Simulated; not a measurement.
# AlAs with a defect (O on an As site): a single-point run

The task is a single point on AlAs with a defect (O on an As site) that gives the gradients at the nuclei.

Program: an electronic-structure code. Level of theory: DFT, PBE, plane-wave PAW, default files, scalar-relativistic. These are calculated values, not measurements.

### Step 1. The structure to begin with

It takes space group F-43m (No. 216, cubic). Conventional cell: a = 16.982 Å, b = 16.982 Å, c = 16.982 Å, α = 90.00°, β = 90.00°, γ = 90.00°. Al (site symmetry 3m) has 1 O at 2.45 Å and 3 As at 2.45 Å in its first shell of neighbours. Around Al (site symmetry 2mm) lie 4 As at 2.45 Å. Al (site symmetry m) has 4 As at 2.45 Å in its first shell of neighbours. Al (site symmetry -43m) has 4 As at 2.45 Å in its first shell of neighbours. Al (site symmetry 3m) has 4 As at 2.45 Å in its first shell of neighbours. O (site symmetry -43m) has 4 Al at 2.45 Å in its first shell of neighbours. As (site symmetry m) is surrounded by 4 Al at 2.45 Å. As (site symmetry 3m) is surrounded by 4 Al at 2.45 Å. Only part of the 10 independent sites is listed.

The input asks for a charge of +1 e on the cell.

Structure file:

```
Al O As
1.0
     0.00000    8.49120    8.49120
     8.49120    0.00000    8.49120
     8.49120    8.49120    0.00000
Al O As
27 1 26
Direct
  0.00000 0.00000 0.00000
  0.00000 0.00000 0.33333
  0.00000 0.00000 0.66667
  0.00000 0.33333 0.00000
  0.00000 0.33333 0.33333
  0.00000 0.33333 0.66667
  0.00000 0.66667 0.00000
  0.00000 0.66667 0.33333
  0.00000 0.66667 0.66667
  0.33333 0.00000 0.00000
  0.33333 0.00000 0.33333
  0.33333 0.00000 0.66667
  0.33333 0.33333 0.00000
  0.33333 0.33333 0.33333
  0.33333 0.33333 0.66667
  0.33333 0.66667 0.00000
  0.33333 0.66667 0.33333
  0.33333 0.66667 0.66667
  0.66667 0.00000 0.00000
  0.66667 0.00000 0.33333
  0.66667 0.00000 0.66667
  0.66667 0.33333 0.00000
  0.66667 0.33333 0.33333
  0.66667 0.33333 0.66667
  0.66667 0.66667 0.00000
  0.66667 0.66667 0.33333
  0.66667 0.66667 0.66667
  0.08333 0.08333 0.08333
  0.08333 0.08333 0.41667
  0.08333 0.08333 0.75000
  0.08333 0.41667 0.08333
  0.08333 0.41667 0.41667
  0.08333 0.41667 0.75000
  0.08333 0.75000 0.08333
  0.08333 0.75000 0.41667
  0.08333 0.75000 0.75000
  0.41667 0.08333 0.08333
  0.41667 0.08333 0.41667
  0.41667 0.08333 0.75000
  0.41667 0.41667 0.08333
  0.41667 0.41667 0.41667
  0.41667 0.41667 0.75000
  0.41667 0.75000 0.08333
  0.41667 0.75000 0.41667
  0.41667 0.75000 0.75000
  0.75000 0.08333 0.08333
  0.75000 0.08333 0.41667
  0.75000 0.08333 0.75000
  0.75000 0.41667 0.08333
  0.75000 0.41667 0.41667
  0.75000 0.41667 0.75000
  0.75000 0.75000 0.08333
  0.75000 0.75000 0.41667
  0.75000 0.75000 0.75000
```

### Step 2. The run

File input.yaml:

```yaml
crystal:
  lattice:
    - [0.0, 8.4912, 8.4912]
    - [8.4912, 0.0, 8.4912]
    - [8.4912, 8.4912, 0.0]
  atoms:
    - { symbol: Al, position: [0.0, 0.0, 0.0] }
    - { symbol: Al, position: [0.0, 0.0, 0.3333333333] }
    - { symbol: Al, position: [0.0, 0.0, 0.6666666667] }
    - { symbol: Al, position: [0.0, 0.3333333333, 0.0] }
    - { symbol: Al, position: [0.0, 0.3333333333, 0.3333333333] }
    - { symbol: Al, position: [0.0, 0.3333333333, 0.6666666667] }
    - { symbol: Al, position: [0.0, 0.6666666667, 0.0] }
    - { symbol: Al, position: [0.0, 0.6666666667, 0.3333333333] }
    - { symbol: Al, position: [0.0, 0.6666666667, 0.6666666667] }
    - { symbol: Al, position: [0.3333333333, 0.0, 0.0] }
    - { symbol: Al, position: [0.3333333333, 0.0, 0.3333333333] }
    - { symbol: Al, position: [0.3333333333, 0.0, 0.6666666667] }
    - { symbol: Al, position: [0.3333333333, 0.3333333333, 0.0] }
    - { symbol: Al, position: [0.3333333333, 0.3333333333, 0.3333333333] }
    - { symbol: Al, position: [0.3333333333, 0.3333333333, 0.6666666667] }
    - { symbol: Al, position: [0.3333333333, 0.6666666667, 0.0] }
    - { symbol: Al, position: [0.3333333333, 0.6666666667, 0.3333333333] }
    - { symbol: Al, position: [0.3333333333, 0.6666666667, 0.6666666667] }
    - { symbol: Al, position: [0.6666666667, 0.0, 0.0] }
    - { symbol: Al, position: [0.6666666667, 0.0, 0.3333333333] }
    - { symbol: Al, position: [0.6666666667, 0.0, 0.6666666667] }
    - { symbol: Al, position: [0.6666666667, 0.3333333333, 0.0] }
    - { symbol: Al, position: [0.6666666667, 0.3333333333, 0.3333333333] }
    - { symbol: Al, position: [0.6666666667, 0.3333333333, 0.6666666667] }
    - { symbol: Al, position: [0.6666666667, 0.6666666667, 0.0] }
    - { symbol: Al, position: [0.6666666667, 0.6666666667, 0.3333333333] }
    - { symbol: Al, position: [0.6666666667, 0.6666666667, 0.6666666667] }
    - { symbol: O, position: [0.0833333333, 0.0833333333, 0.0833333333] }
    - { symbol: As, position: [0.0833333333, 0.0833333333, 0.4166666667] }
    - { symbol: As, position: [0.0833333333, 0.0833333333, 0.75] }
    - { symbol: As, position: [0.0833333333, 0.4166666667, 0.0833333333] }
    - { symbol: As, position: [0.0833333333, 0.4166666667, 0.4166666667] }
    - { symbol: As, position: [0.0833333333, 0.4166666667, 0.75] }
    - { symbol: As, position: [0.0833333333, 0.75, 0.0833333333] }
    - { symbol: As, position: [0.0833333333, 0.75, 0.4166666667] }
    - { symbol: As, position: [0.0833333333, 0.75, 0.75] }
    - { symbol: As, position: [0.4166666667, 0.0833333333, 0.0833333333] }
    - { symbol: As, position: [0.4166666667, 0.0833333333, 0.4166666667] }
    - { symbol: As, position: [0.4166666667, 0.0833333333, 0.75] }
    - { symbol: As, position: [0.4166666667, 0.4166666667, 0.0833333333] }
    - { symbol: As, position: [0.4166666667, 0.4166666667, 0.4166666667] }
    - { symbol: As, position: [0.4166666667, 0.4166666667, 0.75] }
    - { symbol: As, position: [0.4166666667, 0.75, 0.0833333333] }
    - { symbol: As, position: [0.4166666667, 0.75, 0.4166666667] }
    - { symbol: As, position: [0.4166666667, 0.75, 0.75] }
    - { symbol: As, position: [0.75, 0.0833333333, 0.0833333333] }
    - { symbol: As, position: [0.75, 0.0833333333, 0.4166666667] }
    - { symbol: As, position: [0.75, 0.0833333333, 0.75] }
    - { symbol: As, position: [0.75, 0.4166666667, 0.0833333333] }
    - { symbol: As, position: [0.75, 0.4166666667, 0.4166666667] }
    - { symbol: As, position: [0.75, 0.4166666667, 0.75] }
    - { symbol: As, position: [0.75, 0.75, 0.0833333333] }
    - { symbol: As, position: [0.75, 0.75, 0.4166666667] }
    - { symbol: As, position: [0.75, 0.75, 0.75] }
total_charge: 1
kpoints:
  mp_grid: { grid: [2, 2, 2] }
scf:
  occupations: { method: methfessel_paxton, width: 5.0 }
  max_iter: 50
hamiltonian:
  xc: pbe
  pseudopotentials: { kind: paw }
output:
  forces: true
  stress: true
  populations: true
  efg:
    quadrupole_moments_barn: { Al: 0.1466, O: -0.02558, As: 0.311 }
    contact_densities: true
```

The run is started by

```console
$ dft run input.yaml --threads 4 --pin off --max-ram 8192MiB --backend cpu --events-out ev --progress --plain --runs-dir out
```

Q: Will this input give a usable result? If not, why, and what should change?

This run ends as converged, with warnings (slots ram shed). That alone doesn't make the input a sound one.

The suspect setting: scf.occupations.method is methfessel_paxton; scf.occupations.width is 5.0. Occupations are smeared over electronvolts, wider than many features of the bands.

The test: set scf.occupations.method to fermi_dirac and scf.occupations.width to 0.01.

Cost: of two timed runs behind this (inputs of 54 atoms), the shorter took 38 s of wall time and the longer 1.9 min, on 4 threads of Arm Neoverse V2. The hosts were shared, and the program was a development build.
